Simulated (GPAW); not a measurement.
Input of a GPAW 26.7.0 run:

run.py

```python
from ase import Atoms
from ase.dft.bandgap import bandgap
from ase.io import write
from gpaw import GPAW, PW

atoms = Atoms(['Cd', 'Cd', 'Se', 'S'],
              cell=[[4.2976524075, 0.0, 0.0],
                    [-2.1488262038, 3.7218761616, 0.0],
                    [0.0, 0.0, 7.0078730001]],
              scaled_positions=[[0.3333333333, 0.6666666667, 0.009644],
                                [0.0, 0.0, 0.490227],
                                [0.3333333333, 0.6666666667, 0.625746],
                                [0.0, 0.0, 0.122382]],
              pbc=True)

calc = GPAW(mode=PW(600),
            xc='TB09',
            kpts={'size': (6, 6, 4), 'gamma': True},
            occupations={'name': 'fermi-dirac', 'width': 0.05},
            nbands=31,
            convergence={'density': 1e-05, 'energy': 1e-05},
            eigensolver='cg',
            maxiter=150,
            txt='gpaw.txt')
atoms.calc = calc
energy = atoms.get_potential_energy()
calc.write('gs.gpw')
write('result.traj', atoms)
print('Fermi level:', round(calc.get_fermi_level(), 4), 'eV')
print(f'Gap: {bandgap(calc)[0]:.4f} eV, direct: {bandgap(calc, direct=True)[0]:.4f} eV')
```

Potentials or basis: GPAW PAW data sets for LDA (gpaw-data 1.2.1), pw.

The run is started by

```bash
$ OMP_NUM_THREADS=1 python run.py
```

**Question.** Estimate the band gap on the k mesh.

**Answer.** 2.06 eV, direct.

Caveat: a model potential gives levels but no total energy.

Cost: the TB-mBJ single point behind this (4 atoms in its input) took 5.1 min (wall time) on one thread of Intel Xeon at 2.7 GHz. The host was shared with other jobs.
